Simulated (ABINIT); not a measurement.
Crystal: TiAs.

```
As Ti
1.0
     3.68019    0.00000    0.00000
    -1.84009    3.18714    0.00000
     0.00000    0.00000    6.02367
As Ti
2 2
Direct
  0.33333 0.66667 0.25000
  0.66667 0.33333 0.75000
  0.00000 0.00000 0.00000
  0.00000 0.00000 0.50000
```

The cell is a database's computed one.

Base run:

* Program: ABINIT 10.8.3 (patched build)
* Functional: LDA
* Potentials or basis: PseudoDojo NC SR LDA v0.4.1 standard
* Cutoff: 1088 eV
* k mesh: 6 × 6 × 4
* Occupations: fermi-dirac, width 0.05 eV
* Spin: no spin polarisation

Its results: band gap on the k mesh none (metal or under the smearing width); pressure -7.0 GPa.

Q: The run is repeated on the same cell with these changes: functional from LDA to PBEsol; potentials or basis from PseudoDojo NC SR LDA v0.4.1 standard to PseudoDojo NC SR PBEsol v0.4.1 standard; cutoff from 1088 eV to 1034 eV. What comes out?

A: Band gap on the k mesh none (metal or under the smearing width); pressure -4.8 GPa.

Not every run made on this cell is shown here.

Wall time of the runs with 4 atoms in the input: LDA single point, 5.4 min; PBEsol single point, 5.4 min. They ran on one thread of Arm Neoverse V1. Launch command: `abinit run.abi > log 2>&1`. The times give a sense of scale, and aren't a controlled comparison. The hosts were shared with other jobs.
